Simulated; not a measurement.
**An input for Na2In2GeSe6**

```yaml
crystal:
  lattice:
    - [6.3535, -4.05785, 0.0]
    - [6.3535, 4.05785, 0.0]
    - [-4.0910217599, 0.0, 12.086403144]
  atoms:
    - { symbol: Na, position: [0.182317843, 0.3363347041, 0.4952150132] }
    - { symbol: Na, position: [0.3363347041, 0.182317843, 0.9952150132] }
    - { symbol: Na, position: [0.3512216654, 0.7359818705, 0.3238467015] }
    - { symbol: Na, position: [0.7359818705, 0.3512216654, 0.8238467015] }
    - { symbol: In, position: [0.8468900133, 0.9780966891, 0.4868882265] }
    - { symbol: In, position: [0.9780966891, 0.8468900133, 0.9868882265] }
    - { symbol: In, position: [0.6457034559, 0.8055020381, 0.6819962717] }
    - { symbol: In, position: [0.8055020381, 0.6457034559, 0.1819962717] }
    - { symbol: Ge, position: [0.1995547347, 0.743058975, 0.740157873] }
    - { symbol: Ge, position: [0.743058975, 0.1995547347, 0.240157873] }
    - { symbol: Se, position: [0.0508514166, 0.0581038258, 0.6859065155] }
    - { symbol: Se, position: [0.0581038258, 0.0508514166, 0.1859065155] }
    - { symbol: Se, position: [0.7863520254, 0.31529025, 0.4335193002] }
    - { symbol: Se, position: [0.31529025, 0.7863520254, 0.9335193002] }
    - { symbol: Se, position: [0.0515020028, 0.6468289714, 0.369681827] }
    - { symbol: Se, position: [0.6468289714, 0.0515020028, 0.869681827] }
    - { symbol: Se, position: [0.5172463534, 0.9691840506, 0.5083120473] }
    - { symbol: Se, position: [0.9691840506, 0.5172463534, 0.0083120473] }
    - { symbol: Se, position: [0.4716620773, 0.5480739119, 0.6448667584] }
    - { symbol: Se, position: [0.5480739119, 0.4716620773, 0.1448667584] }
    - { symbol: Se, position: [0.0116470515, 0.5384560745, 0.6978394657] }
    - { symbol: Se, position: [0.5384560745, 0.0116470515, 0.1978394657] }
kpoints:
  mp_grid: { grid: [4, 4, 3] }
scf:
  occupations: { method: tetrahedron }
hamiltonian:
  xc: pbe
  pseudopotentials: { kind: nc, accuracy: standard }
output:
  forces: true
  stress: true
  populations: true
  efg:
    quadrupole_moments_barn: { Na: 0.104, In: 0.772, Ge: -0.196 }
    contact_densities: true
```

```sh
dft run input.yaml --threads 4 --pin off --max-ram 8192MiB --backend cpu --events-out ev --progress --plain --runs-dir out
```

**Question.** Does this calculation finish, and if not, why?

**Answer.** The input was rejected before any iteration. The program says:

```
Error: output.efg without hamiltonian.pseudopotentials.kind: paw|paw_fr|all_electron or hamiltonian.pseudopotentials.kind: all_electron — the all-electron EFG reconstruction needs the PAW one-centre densities; drop the efg request, or set kind: paw (paw_fr under spin-orbit coupling) (under a functional that reads the kinetic-energy density, kind: paw is refused in some combinations and carries risks of its own in the rest: see hamiltonian.xc for the refusals and hamiltonian.pseudopotentials.kind for the risks, both in the input reference; kind: paw is refused beside gw.static_remainder)
```

Against a sound input the change was `hamiltonian.pseudopotentials`: {kind: paw} → {kind: nc, accuracy: standard}; `scf.occupations.width`: 0.02 → not typed; `scf.occupations.method`: fermi_dirac → tetrahedron. The message points to `hamiltonian.pseudopotentials`.

With the sound settings the run converges and gives V_zz (10²¹ V/m²) Na1 -0.70 (η 0.58), Na3 0.71 (η 0.07), In5 5.59 (η 0.20), In7 6.57 (η 0.64), Ge 1.21 (η 0.70), Se11 -32.5 (η 0.76), among others; a site carries the number of its first atom in the input. These hold for the positions as typed, which a relaxation reached. Without spin–orbit coupling (the program notes it for In) the gradients can shift by some per cent, and by up to a factor of two, as the program warns.
